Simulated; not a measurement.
# InAs: the change of energy above lowest point with volume scale

Results calculated with an electronic-structure code, not measured. Free energy against uniform scaling of the volume at fixed shape and fractions; periodic cell, basis, potentials, k mesh and filling as listed.

The cell before it is scaled or strained (space group Fm-3m, No. 225):
```
CELL_PARAMETERS angstrom
0.00000 2.87730 2.87730
2.87730 0.00000 2.87730
2.87730 2.87730 0.00000
ATOMIC_POSITIONS crystal
In 0.50000 0.50000 0.50000
As 0.00000 0.00000 0.00000
```

Settings of every row: functional LDA; dispersion none; potentials all-electron LAPW; k mesh 6x6x6; k shift 0x0x0; occupations fermi dirac; smearing width 0.1 eV; spin none.

Limits: coarse k mesh, up to 40 meV an atom off; minimum outside the range; the cell comes from a prototype or a list of computed structures and needn't be the stable phase.

| row | volume scale | V (Å³/atom) | energy above lowest point (meV/atom) |
| --- | --- | --- | --- |
| 1 | 0.94 | 22.392 | 0 |
| 2 | 0.97 | 23.106 | 10.4 |
| 3 | 1 | 23.821 | 29.2 |
| 4 | 1.03 | 24.535 | ? |
| 5 | 1.06 | 25.25 | 86.4 |

Question: what energy above lowest point should row 4 give?

Worked fit of energy above lowest point. Take u = (V_r/V)^(2/3) − 1 with V_r = 23.464 Å³ an atom, which is twice the finite (Eulerian) strain; such expansions in the strain, on which the Birch-Murnaghan equation of state is built, carry the rest volume and the bulk modulus. The shown rows have u = 0.03167, 0.0103, -0.01002, -0.04773. Least squares give energy above lowest point = 18.87 − 923 × u + 10308 × u² meV/atom; a straight line predicts inner rows, each left out in turn, worse (root mean square 10 against 0.12 meV/atom). The rows lie off it by 0.0, -0.1, 0.0, 0.0. The withheld row has u = -0.02932, so the fit gives 18.87 − 923 × (-0.02932) + 10308 × (-0.02932)² = 54.8 meV/atom.

The calculation gave 55 meV/atom. The fit lies 0.2 meV/atom (0.23 % of the column's range) below it; its largest miss of a shown row is 0.1 meV/atom.

Timing: 5 timed runs behind this (inputs of 2 atoms) took 5.2 to 6 s of wall time each (median 5.9 s), on one thread of Arm Neoverse V1. The hosts were shared, so the times are rough. The program was a development build.
